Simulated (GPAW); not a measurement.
A run of GPAW 26.7.0 is set up as follows.

run.py

```python
from ase.dft.bandgap import bandgap
from ase.io import read, write
from ase.units import GPa
from gpaw import GPAW, PW

atoms = read('POSCAR')

calc = GPAW(mode=PW(600),
            xc='RPBE',
            kpts={'size': (9, 9, 4), 'gamma': True},
            occupations={'name': 'fermi-dirac', 'width': 0.05},
            nbands=25,
            convergence={'density': 1e-05, 'energy': 1e-05},
            maxiter=150,
            txt='gpaw.txt')
atoms.calc = calc
energy = atoms.get_potential_energy()
forces = atoms.get_forces()
stress = atoms.get_stress()
calc.write('gs.gpw')
write('result.traj', atoms)
print(f'Energy: {energy:.6f} eV')
print('Forces (eV/A):')
print(forces.round(4))
print('Stress (GPa):', (stress / GPa).round(3))
print('Fermi level:', round(calc.get_fermi_level(), 4), 'eV')
print(f'Gap: {bandgap(calc)[0]:.4f} eV, direct: {bandgap(calc, direct=True)[0]:.4f} eV')

path = atoms.cell.bandpath('GMKGALHA,LM,KH', npoints=60, eps=1e-4)
bs_calc = calc.fixed_density(kpts=path, symmetry='off', nbands=41,
                             convergence={'bands': 'CBM+6.0', 'eigenstates': 1e-6}, txt='bands.txt')
bs = bs_calc.band_structure()
bs.write('bs.json')
print(f'Gap on the path: {bandgap(bs_calc)[0]:.4f} eV')
```

Contents of POSCAR:

```
TaSe2
1.0
    3.5098476785      0.0000000000      0.0000000000
   -1.7549238393      3.0396172530      0.0000000000
    0.0000000000      0.0000000000      6.5995988500
Ta Se
1 2
Direct
    0.0000000000      0.0000000000      0.0000000000
    0.3333333333      0.6666666667      0.2466072700
    0.6666666667      0.3333333333      0.7533927300
```

Potentials or basis: the program's PAW data sets (release 1.2.1) made for this functional, pw.

Run with:

```bash
$ OMP_NUM_THREADS=1 python run.py
```

(1) Predict the largest force.

(2) Predict the band gap along the path.

Results:

(1) 0.444 eV/Å.

(2) none (metal or under the smearing width).

Caveat: spin-orbit coupling is left out, which moves the levels of the heavy elements; this functional lacks dispersion, which binds the layers, so the pressure and a relaxed spacing across them are unreliable.

The RPBE band structure behind this (3 atoms in its input) took 78 s (wall time) on one thread of Arm Neoverse V1. The host was shared with other jobs, which can slow a run.
